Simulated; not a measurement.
Ionic part of the dielectric constant of InF₃, mode by mode

Theory: DFT PBEsol, scalar-relativistic, plane waves, PAW. Settings: 420 eV plane-wave cutoff, Γ-centred 6×6×6 mesh, fixed occupations. No spin polarisation. Phonons by linear response, acoustic sum rule imposed.

Symmetry: R-3c, No. 167, trigonal system. Conventional cell: a = 5.407 Å, b = 5.407 Å, c = 14.476 Å, α = 90.00°, β = 90.00°, γ = 120.00°. Around In (site symmetry -3) lie 6 F at 2.08 Å. F (site symmetry 2) is surrounded by 2 In at 2.08 Å.

The primitive cell has V = 122.18 Å³ and ε∞,xx = 2.340. Each polar mode adds Δε = (4.92064×10⁷/V)·S/ν² along x, with S its oscillator strength in e²/amu, ν in cm⁻¹ and V in Å³.

Question: From these modes, find each Δε and ε0,xx.
| ν (cm⁻¹) | S_xx (e²/amu) |
| --- | --- |
| 116.1 | 0.03496 |
| 146.9 | 0.07105 |
| 285.5 | 0.1306 |
| 504.4 | 0.3977 |

Answer:
```csv
ν (cm⁻¹),Δε
116.1,1.05
146.9,1.33
285.5,0.65
504.4,0.63
```

The sum is 3.646, so ε0,xx = 5.99; the run's tensor has 5.99.

Question: Where do the longitudinal modes lie for a wave vector along x?

Answer: At 123, 174, 316, 579 cm⁻¹. The Lyddane–Sachs–Teller product Π(ν_LO/ν_TO)² = 2.56 matches ε0/ε∞ = 2.56.

Cost: 1 run of about 9.6 core-minutes, on Arm Neoverse V2 (shared hosts).